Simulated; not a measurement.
## Two inputs for Sb2O3

Cell: a structure deposited in the COD, atoms as given.

Space group Fd-3m:1 (No. 227); a = 11.1519 Å.

```csv
site,Wyckoff,site symmetry,x,y,z
Sb,32e,.3m,0.8853,0.8853,0.3853
O,48f,2.mm,0.1862,0.5000,0.0000
```

One atom of each set is listed; the run and its k-mesh use a cell of 20 atoms with edges of 7.89, 7.89, 7.89 Å.

Reference run. Computed with an electronic-structure code: DFT, PBE, plane waves and PAW, scalar-relativistic, 420 eV cutoff, Γ-centred 3×3×3 k-points, Fermi–Dirac smearing 0.02 eV.

Q: The input is changed as follows: `scf.n_extra_bands`: not typed → 1; `hamiltonian.dispersion`: not typed → d3bj. What happens to V_zz (10²¹ V/m²) and η?

A: 

| site | V_zz reference | η reference | V_zz changed | η changed |
| --- | --- | --- | --- | --- |
| Sb | -37.2 | 0.00 | -37.2 | 0.00 |
| O | 9.62 | 0.74 | 9.62 | 0.74 |

All printed values agree. The dispersion term itself leaves the density as it is. SCF iterations: 8 and 8.

On the reference run: The calculated pressure of 6 GPa (PBE) comes largely from the unrelaxed atoms: it is 1.8 GPa once they are relaxed in the same cell. The largest force is 0.8 eV/Å, so the atoms aren't at the calculated equilibrium and relaxing them would move these values. Without spin–orbit coupling (the program notes it for Sb) the gradients can shift by some per cent, and by up to a factor of two, as the program warns. With these PAW files V_zz is typically within 2 to 3 % of all-electron values, but misses above 10 % occur on Sb.

Cost: 3 timed runs behind this (inputs of 20 atoms) took 16 to 42 s of wall time each, on one thread of Arm Neoverse V1. Launch command: `dft run input.yaml --threads 1 --pin off --max-ram 2560MiB --backend cpu --events-out ev --progress --plain --runs-dir out`. The hosts were shared, and the program was a development build.
